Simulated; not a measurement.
**AgPt3: equation of state with LDA**

Crystal: AgPt3.

```
Pt Ag
1.0
     3.90000    0.00000    0.00000
     0.00000    3.90000    0.00000
     0.00000    0.00000    3.90000
Pt Ag
3 1
Direct
  0.50000 0.50000 0.00000
  0.50000 0.00000 0.50000
  0.00000 0.50000 0.50000
  0.00000 0.00000 0.00000
```

```
Program             : unnamed code
Task                : equation of state
Functional          : LDA
Potentials or basis : built-in PAW
Cutoff              : 420 eV
Density cutoff      : 1680 eV
k mesh              : 7 × 7 × 7
Occupations         : fermi-dirac, width 0.05 eV
Spin                : no spin polarisation
```

```yaml
Equilibrium_volume: 14.95 Å³/atom
Bulk_modulus: 261 GPa
Pressure_derivative_of_the_bulk_modulus: 5.4
```

Energy against volume, from the lowest point:
```tsv
volume (Å³/atom)	energy (meV/atom)
13.940	64.11
14.237	30.23
14.533	9.37
14.830	0.00
15.126	0.76
15.423	10.43
15.720	27.95
```

All runs of the series together: 12 s on 2 threads of Arm Neoverse V1, on a shared host.

Spin-orbit coupling is left out, which matters for the levels of Pt.
